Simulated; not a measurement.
The following input was run with an electronic-structure code.

```yaml
crystal:
  lattice:
    - [4.7585338746, 0.0, 0.0]
    - [0.0, 4.7585338746, 0.0]
    - [0.0, 0.0, 4.7585338746]
  atoms:
    - { symbol: "Y", position: [0.0, 0.0, 0.0] }
    - { symbol: Pb, position: [0.0, 0.5, 0.5] }
    - { symbol: Pb, position: [0.5, 0.0, 0.5] }
    - { symbol: Pb, position: [0.5, 0.5, 0.0] }
basis:
  ecutwfc: 420
kpoints:
  mp_grid: { grid: [10, 10, 10] }
hamiltonian:
  xc: pbesol
scf:
  occupations: { method: gaussian, width: 0.1 }
output:
  forces: true
  stress: true
  eigenvalues: true
```

Launched with
```bash
dft run input.yaml --threads 1 --pin off --max-ram 2560MiB --backend cpu --events-out ev --progress --plain --runs-dir out
```

The calculation used an electronic-structure code, DFT PBEsol, scalar-relativistic, plane waves, PAW.

From the run's log, abridged:

```
Pseudopotentials: kind: paw
Pseudopotential: Y, paw, valence charge 11, recommended cutoff 420 eV (normal)
Pseudopotential: Pb, paw, valence charge 14, recommended cutoff 420 eV (normal)
Functional definition: PBEsol
Crystal: 4 atoms, lattice volume = 107.751 Å³
Basis set: ecut = 420 eV, 2103 PW (Γ), exchange–correlation on 64×64×64 points (8 copies of the dense FFT grid, shifted against one another)
Bands: 32, of which v1, the nominal top of the filled ones, is band 27 counted from 1 (26 counted from 0)
Symmetry: 48 space group operations
Space group: Pm-3m (ITA 221), of the structure as read, at distance tolerance 4.8e-5 Å
k-points: 56 of 1000
Initial density: superposition of atomic densities (neutral atoms: chi_scale 0, normalization atom), corrected by the library's trained network
Initial wavefunctions: pseudopotential atomic-orbital guess
Functional: x = pbesol(κ = 0.804, μ = 0.12345679), c = pbesol(β = 0.046)
SCF iter   1: F=—  HF=-39061.258406 eV  |F-HF|=—  |Δ(HF+E_count)|=         —  Δρ=2.95e-3  dr2=1.22e-2  ethr=1.77e-3  ⟨swp⟩=6.9  Hψ=7879  notcnv=0
SCF iter   2: F=—  HF=-39061.258035 eV  |F-HF|=—  |Δ(HF+E_count)|=   3.71e-4  Δρ=1.64e-3  dr2=4.23e-3  ethr=2.29e-5  ⟨swp⟩=2.4  Hψ=3400  notcnv=0  defer=7
SCF iter   3: F=—  HF=-39061.256807 eV  |F-HF|=—  |Δ(HF+E_count)|=   1.23e-3  Δρ=2.18e-4  dr2=6.54e-5  ethr=7.98e-6  ⟨swp⟩=3.0  Hψ=3204  notcnv=0  defer=7
SCF iter   4: F=—  HF=-39061.256816 eV  |F-HF|=—  |Δ(HF+E_count)|=   9.30e-6  Δρ=7.58e-5  dr2=1.30e-5  ethr=1.23e-7  ⟨swp⟩=2.0  Hψ=3149  notcnv=0  defer=7
SCF iter   5: F=—  HF=-39061.256813 eV  |F-HF|=—  |Δ(HF+E_count)|=   2.95e-6  Δρ=1.86e-5  dr2=1.02e-6  ethr=2.46e-8  ⟨swp⟩=3.0  Hψ=3066  notcnv=0  defer=7
SCF iter   6: F=-39061.256813 eV  HF=-39061.256813 eV  |F-HF|=1.88e-8  |Δ(HF+E_count)|=   2.17e-7  Δρ=5.83e-6  dr2=5.14e-8  ethr=1.89e-10  ⟨swp⟩=9.3  Hψ=9378  notcnv=0
SCF 1 converged in 6 iterations: F = -39061.256813 eV  dr2 = 5.14e-8
SCF converged after 6 iterations
Free energy (F): -39061.256813 eV
Harris-Foulkes:  -39061.256813 eV  (|F-HF|=1.88e-8)
Internal energy: -39061.248020 eV  (E = F + TS)
E sigma→0 (E₀):  -39061.252416 eV
Entropy (-TS):   -0.008793 eV (-2.198 meV/atom)
Fermi energy:    12.635024 eV
--- Per-component energies (eV) ---
  E_band       = -138.889728
  E_kinetic    = 1180.713444
  E_local      = -3398.702893  (includes V_loc(G=0)·N_el)
  E_nonlocal   = 1106.437086
  E_hartree    = 1320.850798
  E_xc         = -831.015725
  E_vxc        = -599.854135  (∫ρ·V_xc dr)
  E_paw        = -33545.293639  (= ΣΔE_a)
  E_vpaw       = -1069.190532  (= ΣTr[D̂ρ^β])
  E_aug_tail   = 0.000132  (compensation charges beyond the density's cutoff)
  E_ewald      = -4894.572344
  E_core_change = 0.335123  (= ΣΔE_core)
  E_smearing   = -0.008793  (= −TS)
--- Forces (eV/Å), atoms counted from 1 ---
  atom   1  Y      0.00000000     0.00000000     0.00000000
  atom   2  Pb     0.00000000     0.00000000     0.00000000
  atom   3  Pb     0.00000000     0.00000000     0.00000000
  atom   4  Pb     0.00000000     0.00000000     0.00000000
--- Stress (GPa, compression-positive) ---
        1.851807       0.000000       0.000000
        0.000000       1.851807       0.000000
        0.000000       0.000000       1.851807
  P = ⅓ Tr σ = 1.8518 GPa (18.518 kbar)
--- Band table (eV; the first three rows and the last of 56) ---
  k-point 0: bands = ["-30.7350", "-10.7623", "-10.7623", "-10.7623", "-4.6175", "-4.6175", "-4.6175", "-4.6070", "-4.4169", "-4.4169", "-4.2833", "-4.2833", "-4.2833", "-4.2075", "-4.2075", "-4.0478", "-4.0249", "-4.0249", "-4.0249", "0.7224", "5.8373", "5.8373", "9.6284", "9.6284", "9.6284", "14.0283", "14.0283", "14.0283", "14.0744", "14.0744", "14.2275", "14.6142"]
  k-point 1: bands = ["-30.7350", "-10.7653", "-10.7627", "-10.7627", "-4.6150", "-4.6046", "-4.6046", "-4.5973", "-4.4144", "-4.4082", "-4.2858", "-4.2819", "-4.2819", "-4.2147", "-4.2073", "-4.0548", "-4.0403", "-4.0403", "-4.0249", "0.7930", "5.5595", "5.8656", "9.6669", "9.6669", "9.8516", "13.1962", "13.5928", "13.5928", "14.0301", "14.1121", "14.4765", "15.1557"]
  k-point 2: bands = ["-30.7348", "-10.7732", "-10.7637", "-10.7637", "-4.6085", "-4.5699", "-4.5670", "-4.5670", "-4.4077", "-4.3836", "-4.2924", "-4.2785", "-4.2785", "-4.2356", "-4.2068", "-4.0843", "-4.0843", "-4.0750", "-4.0249", "1.0019", "4.9065", "5.9439", "9.7692", "9.7692", "10.3631", "12.2413", "13.1018", "13.1018", "14.0348", "14.1861", "15.2193", "15.7977"]
  k-point 55: bands = ["-30.7336", "-10.7783", "-10.7783", "-10.7783", "-4.5013", "-4.5013", "-4.5013", "-4.4778", "-4.4325", "-4.4325", "-4.4325", "-4.2609", "-4.2609", "-4.2609", "-4.2311", "-4.2311", "-4.0552", "-4.0552", "-4.0552", "4.0994", "4.0994", "4.0994", "7.7144", "9.0000", "9.0000", "9.0000", "13.5803", "14.8388", "14.8388", "15.3514", "15.3514", "15.3514"]
```

The calculation finished and met its thresholds.

The run took 9 s on 1 thread of Arm Neoverse V2 (shared host), peak memory 0.43 GiB.

Spin–orbit coupling is left out, which can shift energies with elements as heavy as these.